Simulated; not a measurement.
# KZnP: reading a single point

```
CELL_PARAMETERS angstrom
2.05240 3.55487 0.00000
-2.05240 3.55487 0.00000
0.00000 0.00000 10.17672
ATOMIC_POSITIONS crystal
P 0.33330 0.33340 0.25000
P 0.66660 0.66670 0.75000
Zn 0.33330 0.33340 0.75000
Zn 0.66660 0.66670 0.25000
K 0.00000 0.00000 0.00000
K 0.00000 0.00000 0.50000
```

The numbers come from plane-wave PAW DFT: PBE, no spin polarisation, 420 eV, 7×7×3 Γ-centred k points, fermi-dirac occupations (width 0.1 eV). Nothing was relaxed.

- Formation energy: -0.48 eV an atom against the elements' usual phases (free molecules for gases, crystals otherwise, with no correction for O₂ or N₂), so it is bound against them; other compounds may still compete. Relaxing would lower it.
- Charges: Bader charges in e: K +0.75, Zn +0.39, P -1.14. In the mean K gives up most and P takes most.
- Electronic structure: The gap is 0.89 eV, direct at the points sampled. A semilocal functional usually gives too small a gap.
- Stress: The pressure is 0.1 GPa (compression positive), so with the atoms held at these fractions the cell is close to zero pressure.

Origin: a database entry at a rescaled volume.

The run behind this (6 atoms in its input) took 40 s of wall time on one thread (processor not recorded). The program was a development build.
